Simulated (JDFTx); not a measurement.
AlAs under changes of volume

One of the cells (22.675 Å³/atom); the others are scaled copies at fixed shape and fractional positions:

```xyz
2
Lattice="0.0000 2.8304 2.8304 2.8304 0.0000 2.8304 2.8304 2.8304 0.0000" Properties=species:S:1:pos:R:3 pbc="T T T"
As    4.2456    4.2456    4.2456
Al    0.0000    0.0000    0.0000
```

```yaml
Program: JDFTx 1.7.0 (patched build)
Functional: RPBE
Potentials_or_basis: PseudoDojo-SR-PBE-0.5-standard
Cutoff: 1143 eV
Density_cutoff: 9143 eV
k_mesh: 8 × 8 × 8
Occupations: fermi-dirac, width 0.05 eV
Spin: no spin polarisation
```

```tsv
volume (Å³/atom)	energy over the lowest point (meV/atom)	pressure (GPa)	gap on the mesh (eV)
21.314	70.37	9.5	1.38
21.768	46.42	7.4	1.42
22.221	28.03	5.6	1.46
22.675	14.63	3.9	1.50
23.128	5.80	2.4	1.54
23.582	?	?	?
24.035	0.00	-0.2	1.61
```

Problem. What does the run at 23.582 Å³/atom give?

Solution. Energy over the lowest point 1.05 meV/atom; pressure 1.0 GPa; gap on the mesh 1.57 eV.

Worked out: A Birch-Murnaghan fit of order 3 (a polynomial in V^(-2/3)) to the other rows has its minimum at 23.94 Å³/atom with B0 = V·E''(V) = 64 GPa and B' = 4.2. It gives 1.04 meV/atom at 23.582 Å³/atom, against the run's 1.05, and -dE/dV = 1.0 GPa, against 1.0. A straight line through the other rows of the gap, of slope 1.93 eV per unit of ln V, gives 1.58 eV, against the run's 1.57.

Energies are extrapolated to zero smearing.

Caveats: the potentials were made for another functional, which shifts forces and pressure.

A mesh can miss the band edges. Spin-orbit coupling on As is left out.

Cost: 7 timed runs behind this (RPBE equation of state; inputs of 2 atoms) took 61 to 67 s of wall time each (median 63 s), on one thread of Intel Xeon Platinum 8375C (Ice Lake). Launch command: `jdftx -c 1 -i AlAs.in -o AlAs.out`. The hosts were shared, so the times are rough.
